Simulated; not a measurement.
## Structures of SiO2: which is lowest?

Plane-wave DFT with scalar-relativistic PAW potentials, cutoff 420 eV, Γ-centred meshes chosen by cell and gap, Gaussian smearing with energies taken to zero width. Every cell was relaxed (cell and atoms) in a run of its own, within the symmetry of its start. Functional: PBE.

Relaxed structures (starts from databases or built by putting these elements on another compound's sites):
A. Ama2, 12 atoms in the computed cell, a = 8.393 Å, b = 8.892 Å, c = 5.054 Å; sites (symmetry × multiplicity) Si 1 × 8, O ..2 × 4 + 1 × 8 + m.. × 4; start: database
B. P4_12_12, 12 atoms in the computed cell, a = 5.083 Å, c = 7.099 Å; sites (symmetry × multiplicity) Si ..2 × 4, O 1 × 8; start: database
C. P3_221, 9 atoms in the computed cell, a = 5.020 Å, c = 5.509 Å; sites (symmetry × multiplicity) Si .2. × 3, O 1 × 6; start: database
D. Ima2, 12 atoms in the computed cell, a = 9.910 Å, b = 8.633 Å, c = 5.161 Å; sites (symmetry × multiplicity) Si 1 × 8, O ..2 × 4 + 1 × 8 + m.. × 4; start: database
E. Cc, 12 atoms in the computed cell, a = 5.102 Å, b = 8.791 Å, c = 8.422 Å, β = 91.3°; sites (symmetry × multiplicity) Si 1 × 4 + 1 × 4, O 1 × 4 + 1 × 4 + 1 × 4 + 1 × 4; start: database
F. I-42d, 6 atoms in the computed cell, a = 5.026 Å, c = 7.372 Å; sites (symmetry × multiplicity) Si -4.. × 4, O .2. × 8; start: database
G. P6_322, 12 atoms in the computed cell, a = 5.099 Å, c = 8.629 Å; sites (symmetry × multiplicity) Si 3.. × 4, O .2. × 6 + 3.2 × 2; start: database

**Question.** Rank them by energy. Could pressure change the order?

**Answer.**
| structure | group | E − E(lowest) (meV/atom) | V (Å³/atom) | gap on mesh (eV) |
| --- | --- | --- | --- | --- |
| F | I-42d | 0.0 | 15.52 | 5.74 |
| A | Ama2 | 1.5 | 15.71 | 5.62 |
| B | P4_12_12 | 3.1 | 15.29 | 5.51 |
| E | Cc | 3.4 | 15.73 | 5.55 |
| G | P6_322 | 5.7 | 16.19 | 5.46 |
| D | Ima2 | 7.7 | 18.40 | 5.62 |
| C | P3_221 | 10.2 | 13.36 | 5.68 |

F and A are level within the 2 meV/atom that separate runs leave open. C is denser by 2.16 Å³/atom, so pressure favours it: ΔE/ΔV, with ΔE in eV and 1 eV/Å³ = 160.2 GPa, gives about 0.8 GPa for equal enthalpy if both cells were rigid, a rough figure since the two compress differently. Other structures may lie lower than all of these, and vibrations aren't counted.

Time and hardware: 7 timed runs behind this (PBE cell relaxation; inputs of 6 to 12 atoms) needed 15 s to 3.2 min of wall time each (median 79 s), on 2 to 4 threads of various Arm Neoverse and Intel Xeon processors (where recorded). Launch command of the longest: `dft run input.yaml --threads 2 --pin off --max-ram 5120MiB --backend cpu --events-out ev --progress --plain --runs-dir out`. Some hosts were shared, and the program was a development build.
